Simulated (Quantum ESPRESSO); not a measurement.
# AlAs (F-43m) in Quantum ESPRESSO: a series of runs, part 2 of 3

Quantum ESPRESSO 7.5. Earlier steps stand in the parts before.

## Step 3: Phonons, PBEsol

pw.in reads:

```
&CONTROL
  calculation = 'scf'
  prefix = 'pwscf'
  outdir = './tmp'
  pseudo_dir = './pseudo'
  tprnfor = .true.
  tstress = .true.
  disk_io = 'low'
/
&SYSTEM
  ibrav = 0
  nat = 2
  ntyp = 2
  ecutwfc = 84
  nbnd = 15
  occupations = 'smearing'
  smearing = 'fd'
  degauss = 0.00367493
/
&ELECTRONS
  conv_thr = 4d-10
  electron_maxstep = 120
  mixing_beta = 0.5
/
ATOMIC_SPECIES
As    74.9216 As.upf
Al    26.9815 Al.upf
CELL_PARAMETERS angstrom
   0.0000000000    2.8304000000    2.8304000000
   2.8304000000    0.0000000000    2.8304000000
   2.8304000000    2.8304000000    0.0000000000
ATOMIC_POSITIONS crystal
As     0.7500000000    0.7500000000    0.7500000000
Al     0.0000000000    0.0000000000    0.0000000000
K_POINTS automatic
6 6 6 1 1 1
```

relax.in reads:

```
&CONTROL
  calculation = 'vc-relax'
  prefix = 'pwscf'
  outdir = './tmp'
  pseudo_dir = './pseudo'
  tprnfor = .true.
  tstress = .true.
  disk_io = 'low'
  nstep = 40
  forc_conv_thr = 0.0001
  etot_conv_thr = 1d-06
/
&SYSTEM
  ibrav = 0
  nat = 2
  ntyp = 2
  ecutwfc = 84
  nbnd = 15
  occupations = 'smearing'
  smearing = 'fd'
  degauss = 0.00367493
/
&ELECTRONS
  conv_thr = 4d-10
  electron_maxstep = 120
  mixing_beta = 0.5
/
&IONS
  ion_dynamics = 'bfgs'
/
&CELL
  cell_dynamics = 'bfgs'
  press = 0
  press_conv_thr = 0.2
/
ATOMIC_SPECIES
As    74.9216 As.upf
Al    26.9815 Al.upf
CELL_PARAMETERS angstrom
   0.0000000000    2.8304000000    2.8304000000
   2.8304000000    0.0000000000    2.8304000000
   2.8304000000    2.8304000000    0.0000000000
ATOMIC_POSITIONS crystal
As     0.7500000000    0.7500000000    0.7500000000
Al     0.0000000000    0.0000000000    0.0000000000
K_POINTS automatic
6 6 6 1 1 1
```

scf2.in reads:

```
&CONTROL
  calculation = 'scf'
  prefix = 'pwscf'
  outdir = './tmp'
  pseudo_dir = './pseudo'
  tprnfor = .true.
  tstress = .true.
  disk_io = 'low'
/
&SYSTEM
  ibrav = 0
  nat = 2
  ntyp = 2
  ecutwfc = 84
  nbnd = 15
  occupations = 'fixed'
/
&ELECTRONS
  conv_thr = 1d-13
  electron_maxstep = 120
  mixing_beta = 0.5
  startingpot = 'file'
  startingwfc = 'file'
/
ATOMIC_SPECIES
As    74.9216 As.upf
Al    26.9815 Al.upf
CELL_PARAMETERS angstrom
   0.0000000000    2.8370575955    2.8370575955
   2.8370575955    0.0000000000    2.8370575955
   2.8370575955    2.8370575955    0.0000000000
ATOMIC_POSITIONS crystal
As     0.7500000000    0.7500000000    0.7500000000
Al     0.0000000000    0.0000000000    0.0000000000
K_POINTS automatic
6 6 6 1 1 1
```

ph.in reads:

```
phonons of AlAs
&INPUTPH
  prefix = 'pwscf'
  outdir = './tmp'
  tr2_ph = 1d-16
  fildyn = 'dyn'
  niter_ph = 60
  alpha_mix(1) = 0.7
  epsil = .true.
/
0.0000000000 0.0000000000 0.0000000000
```

dynmat.in reads:

```
&INPUT
  fildyn = 'dyn'
  asr = 'crystal'
  lperm = .true.
  filout = 'dynmat.disp'
  fileig = 'dynmat.eig'
/
```

dynmat_lo.in reads:

```
&INPUT
  fildyn = 'dyn'
  asr = 'crystal'
  filout = 'dynmat_lo.disp'
  fileig = 'dynmat_lo.eig'
  q(1) = 0
  q(2) = 0
  q(3) = 1
/
```

Potentials or basis: PseudoDojo 0.4.1 SR PBEsol standard.

Started as:

```console
> OMP_NUM_THREADS=1 pw.x -in pw.in > pw.out
> OMP_NUM_THREADS=1 pw.x -in relax.in > relax.out
> OMP_NUM_THREADS=1 pw.x -in scf2.in > scf2.out
> OMP_NUM_THREADS=1 ph.x -in ph.in > ph.out
> OMP_NUM_THREADS=1 dynmat.x -in dynmat.in > dynmat.out
> OMP_NUM_THREADS=1 dynmat.x -in dynmat_lo.in > dynmat_lo.out
```

pw.out:

```text
This program is part of the open-source Quantum ESPRESSO suite
     for quantum simulation of materials; please cite
[... 9 lines left out ...]
     --------------------
     sticks:   dense  smooth     PW     G-vecs:    dense   smooth      PW
     Sum        1333    1333    385                31879    31879    5065

     Using Slab Decomposition

     bravais-lattice index     =            0
     lattice parameter (alat)  =       7.5642  a.u.
     unit-cell volume          =     306.0343 (a.u.)^3
     number of atoms/cell      =            2
     number of atomic types    =            2
     number of electrons       =        18.00
     number of Kohn-Sham states=           15
     kinetic-energy cutoff     =      84.0000  Ry
     charge density cutoff     =     336.0000  Ry
     scf convergence threshold =      4.0E-10
     mixing beta               =       0.5000
     number of iterations used =            8  plain     mixing
     Exchange-correlation= PBESOL
                           (   1   4  10   8   0   0   0)

     celldm(1)=   7.564177  celldm(2)=   0.000000  celldm(3)=   0.000000
     celldm(4)=   0.000000  celldm(5)=   0.000000  celldm(6)=   0.000000

     crystal axes: (cart. coord. in units of alat)
               a(1) = (   0.000000   0.707107   0.707107 )
               a(2) = (   0.707107   0.000000   0.707107 )
               a(3) = (   0.707107   0.707107   0.000000 )

     reciprocal axes: (cart. coord. in units 2 pi/alat)
               b(1) = ( -0.707107  0.707107  0.707107 )
               b(2) = (  0.707107 -0.707107  0.707107 )
               b(3) = (  0.707107  0.707107 -0.707107 )

     PseudoPot. # 1 for As read from file:
     As.upf
     Pseudo is Norm-conserving + core correction, Zval = 15.0
     Generated using ONCVPSP code by D. R. Hamann
     Using radial grid of 1342 points,  6 beta functions with:
                l(1) =   0
                l(2) =   0
                l(3) =   1
                l(4) =   1
                l(5) =   2
                l(6) =   2

     PseudoPot. # 2 for Al read from file:
     Al.upf
     Pseudo is Norm-conserving + core correction, Zval =  3.0
     Generated using ONCVPSP code by D. R. Hamann
     Using radial grid of 1876 points,  6 beta functions with:
                l(1) =   0
                l(2) =   0
                l(3) =   1
                l(4) =   1
                l(5) =   2
                l(6) =   2

     atomic species   valence    mass     pseudopotential
     As               15.00    74.92160     As( 1.00)
     Al                3.00    26.98150     Al( 1.00)

     24 Sym. Ops. (no inversion) found

   Cartesian axes

     site n.     atom                  positions (alat units)
         1        As     tau(   1) = (   1.0606602   1.0606602   1.0606602  )
         2        Al     tau(   2) = (   0.0000000   0.0000000   0.0000000  )

     number of k points=    28  Fermi-Dirac smearing, width (Ry)=  0.0037
                       cart. coord. in units 2pi/alat
        k(    1) = (   0.0589256   0.0589256   0.0589256), wk =   0.0185185
        k(    2) = (   0.1767767   0.1767767  -0.0589256), wk =   0.0555556
        k(    3) = (   0.2946278   0.2946278  -0.1767767), wk =   0.0555556
        k(    4) = (  -0.2946278  -0.2946278   0.4124790), wk =   0.0555556
        k(    5) = (  -0.1767767  -0.1767767   0.2946278), wk =   0.0555556
        k(    6) = (  -0.0589256  -0.0589256   0.1767767), wk =   0.0555556
[... 20 lines left out ...]
        k(   27) = (   0.2946278   0.2946278   0.2946278), wk =   0.0185185
        k(   28) = (  -0.2946278  -0.2946278   0.8838835), wk =   0.0555556

     Dense  grid:    31879 G-vectors     FFT dimensions: (  45,  45,  45)

     Initial potential from superposition of free atoms

     starting charge      17.9974, renormalised to      18.0000
     Starting wfcs are   13 randomized atomic wfcs +    2 random wfcs

     Self-consistent Calculation

     iteration #  1     ecut=    84.00 Ry     beta= 0.50
     Davidson diagonalization with overlap
     ethr =  1.00E-02,  avg # of iterations =  6.2

     Threshold (ethr) on eigenvalues was too large:
     Diagonalizing with lowered threshold

     Davidson diagonalization with overlap
     ethr =  3.41E-04,  avg # of iterations =  3.3

     total energy              =    -216.56496533 Ry
     estimated scf accuracy    <       0.06159980 Ry
[... 64 lines left out ...]
     iteration # 11     ecut=    84.00 Ry     beta= 0.50
     Davidson diagonalization with overlap
     ethr =  5.65E-12,  avg # of iterations =  2.0

     End of self-consistent calculation

          k = 0.0589 0.0589 0.0589 (  3927 PWs)   bands (ev):

   -28.0692 -28.0691 -28.0691 -28.0572 -28.0572  -5.4233   5.6067   6.3267
     6.3267   8.8965  10.7805  10.8108  10.8108  15.0660  15.0666
[... 73 lines left out ...]
   -28.0699 -28.0674 -28.0673 -28.0578 -28.0564  -3.5750   1.0817   3.9669
     4.2871   7.9818   8.9859  15.9234  16.0210  17.4340  18.4041

          k =-0.5303 0.1768-0.0589 (  3992 PWs)   bands (ev):

   -28.0695 -28.0679 -28.0676 -28.0576 -28.0566  -3.8696   1.5474   3.7689
     4.4491   8.9947  10.3255  12.8491  14.7267  16.6413  17.7467

          k =-0.4125 0.0589 0.0589 (  3992 PWs)   bands (ev):
[... 51 lines left out ...]
   -28.0688 -28.0683 -28.0681 -28.0572 -28.0570  -3.9249   1.0451   4.0915
     5.2850   9.4107  11.1033  11.9441  14.4851  15.7237  16.1910

     the Fermi energy is     7.1472 ev

!    total energy              =    -216.57014778 Ry
     estimated scf accuracy    <          4.3E-11 Ry
     smearing contrib. (-TS)   =      -0.00000000 Ry
     internal energy E=F+TS    =    -216.57014778 Ry

     The total energy is F=E-TS. E is the sum of the following terms:
     one-electron contribution =    -135.18884589 Ry
     hartree contribution      =      74.85196853 Ry
     xc contribution           =     -49.19454437 Ry
     ewald contribution        =    -107.03872604 Ry

     convergence has been achieved in  11 iterations

     Forces acting on atoms (cartesian axes, Ry/au):

     atom    1 type  1   force =     0.00000000    0.00000000    0.00000000
     atom    2 type  2   force =     0.00000000    0.00000000    0.00000000

     Total force =     0.000000     Total SCF correction =     0.000000

     Computing stress (Cartesian axis) and pressure

          total   stress  (Ry/bohr**3)                   (kbar)     P=        5.16
   0.00003506  -0.00000000  -0.00000000            5.16       -0.00       -0.00
  -0.00000000   0.00003506  -0.00000000           -0.00        5.16       -0.00
  -0.00000000  -0.00000000   0.00003506           -0.00       -0.00        5.16

=------------------------------------------------------------------------------=
   JOB DONE.
=------------------------------------------------------------------------------=
```

relax.out:

```text
This program is part of the open-source Quantum ESPRESSO suite
     for quantum simulation of materials; please cite
[... 9 lines left out ...]
     --------------------
     sticks:   dense  smooth     PW     G-vecs:    dense   smooth      PW
     Sum        1333    1333    385                31879    31879    5065
[... 1687 lines left out ...]
   0.00000025  -0.00000000  -0.00000000            0.04       -0.00       -0.00
  -0.00000000   0.00000025   0.00000000           -0.00        0.04        0.00
  -0.00000000  -0.00000000   0.00000025           -0.00       -0.00        0.04

=------------------------------------------------------------------------------=
   JOB DONE.
=------------------------------------------------------------------------------=
```

What came out:

```yaml
Free_energy: -2946.5875 eV
Relaxed_volume: 22.84 Å³/atom
Relaxed_cell: a = 4.012 Å, b = 4.012 Å, c = 4.012 Å, α = 60.00°, β = 60.00°, γ = 60.00°
Space_group_after_relaxing_to_0.05_Å: F-43m (No. 216)
Pressure_after_relaxing: 0.0 GPa
Electronic_dielectric_tensor_diagonal: 9.51
Born_charges_mean_of_the_diagonal: As -2.13; Al +2.13 e
Highest_phonon_frequency_at_Γ_LO-TO_splitting_left_out: 354 cm⁻¹
Static_dielectric_tensor_diagonal: 11.48
```

Step by step:
| step | energy change (eV) | largest force (eV/Å) | pressure (GPa) | volume (Å³) |
| --- | --- | --- | --- | --- |
| 1 | 0.0000 | 0.0000 | 0.52 | 45.35 |
| 2 | -0.0003 | 0.0000 | 0.32 | 45.47 |
| 3 | -0.0005 | 0.0000 | 0.11 | 45.60 |
| 4 | -0.0005 | 0.0000 | 0.00 | 45.67 |
| 5 | -0.0005 | 0.0000 | 0.00 | 45.67 |

Final structure:
```
As Al
1.0
     0.00000    2.83706    2.83706
     2.83706    0.00000    2.83706
     2.83706    2.83706    0.00000
As Al
1 1
Direct
  0.75000 0.75000 0.75000
  0.00000 0.00000 0.00000
```

Phonon frequencies in cm⁻¹ (negative: imaginary):
```
              q point        frequencies
(0.000, 0.000, 0.000)  4 4 4 354 354 354
```

Electronic dielectric tensor:
```
9.51 0.00 0.00
0.00 9.51 0.00
0.00 0.00 9.51
```

Born effective charge tensors (e):
atom 1, As
```
-2.13  0.00  0.00
 0.00 -2.13  0.00
 0.00  0.00 -2.13
```
atom 2, Al
```
2.13 0.00 0.00
0.00 2.13 0.00
0.00 0.00 2.13
```

Optical modes at Γ, degenerate ones joined, polar ones without the macroscopic field:
```csv
cm⁻¹,components,symmetry,active in,"IR intensity, summed ((D/Å)²/amu)"
354,3,T2,IR and Raman,15.83
```

Zone-centre frequencies without and with the macroscopic field along z (cm⁻¹):
```tsv
	optical modes in rising order
without	354 354 354
with the field	354 354 389
```

Static dielectric tensor, electrons and zone-centre modes:
```
11.48  0.00  0.00
 0.00 11.48  0.00
 0.00  0.00 11.48
```

(Part 2 of 3 ends here.)
